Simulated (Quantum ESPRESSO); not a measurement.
Input of a Quantum ESPRESSO 7.5 run:

The input pw.in:

```
&CONTROL
  calculation = 'scf'
  prefix = 'pwscf'
  outdir = './tmp'
  pseudo_dir = './pseudo'
  tprnfor = .true.
  tstress = .true.
  disk_io = 'nowf'
/
&SYSTEM
  ibrav = 0
  nat = 2
  ntyp = 2
  ecutwfc = 44
  nbnd = 12
  input_dft = 'pbe'
  occupations = 'smearing'
  smearing = 'fd'
  degauss = 0.00367493
  nspin = 2
  starting_magnetization(1) = 0.1
  starting_magnetization(2) = 0
/
&ELECTRONS
  conv_thr = 4d-10
  electron_maxstep = 120
  mixing_beta = 0.3
/
ATOMIC_SPECIES
P     30.9738 P.upf
Al    26.9815 Al.upf
CELL_PARAMETERS angstrom
   0.0000000000    2.7255000000    2.7255000000
   2.7255000000    0.0000000000    2.7255000000
   2.7255000000    2.7255000000    0.0000000000
ATOMIC_POSITIONS crystal
P      0.7500000000    0.7500000000    0.7500000000
Al     0.0000000000    0.0000000000    0.0000000000
K_POINTS automatic
6 6 6 0 0 0
```

Potentials or basis: PseudoDojo 0.4 SR PBEsol stringent.

The run is started by

```sh
$ OMP_NUM_THREADS=2 pw.x -in pw.in > pw.out
```

(1) Predict the absolute moment.

(2) Estimate the band gap on the k mesh.

Answers

(1) 0.00 μB per cell.

(2) 1.59 eV, indirect (least direct gap 3.33 eV).

**What was measured.**

From a printed reference work, data compilation, for a bulk crystal of AlP at 4.2 K: band gap 2.505 eV (indirect).

Measured gap of AlP: 2.505 eV (indirect; 4.2 K; a printed reference work, data compilation). This calculation gives 1.59 eV (-0.92 eV). The value is that of PBE on a finite k mesh, which can miss the band edges, without temperature or zero-point motion. Semilocal functionals fall short of measured gaps as a rule.

The PBE single point behind this (2 atoms in its input) took 6.7 s of wall time on 2 threads of Arm Neoverse V1. The host was shared, so the time is rough.
